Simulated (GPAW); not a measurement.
The system is TiP.

```
CELL_PARAMETERS angstrom
4.23391 0.00000 0.00000
-2.11696 3.66667 0.00000
0.00000 0.00000 4.87092
ATOMIC_POSITIONS crystal
Ti 0.33333 0.66667 0.25000
Ti 0.66667 0.33333 0.75000
P 0.66667 0.33333 0.25000
P 0.33333 0.66667 0.75000
```

The cell comes from a database or a generator and needn't be the stable form of this composition.

Base run:

| Property | Result |
| --- | --- |
| Program | GPAW 26.7.0 |
| Functional | PBEsol |
| Potentials or basis | PAW data sets generated in the run's folder for this functional |
| Cutoff | 600 eV |
| Basis | pw |
| k mesh | 6 × 6 × 5 |
| Occupations | fermi-dirac, width 0.05 eV |
| Spin | no spin polarisation |

Its results: pressure -3.5 GPa.

Question: The run is repeated on the same cell with these changes: functional from PBEsol to LDA; potentials or basis from PAW data sets generated in the run's folder for this functional to the program's PAW data sets (release 1.2.1) made for this functional. What comes out?

Answer: Pressure -6.3 GPa.

Wall-clock times with 4 atoms in the input: LDA band structure, 68 s; PBEsol band structure, 75 s. They ran on one thread of AMD EPYC 7R13 (Zen 3). The times give a sense of scale, and aren't a controlled comparison. The hosts were shared, so the times are rough.
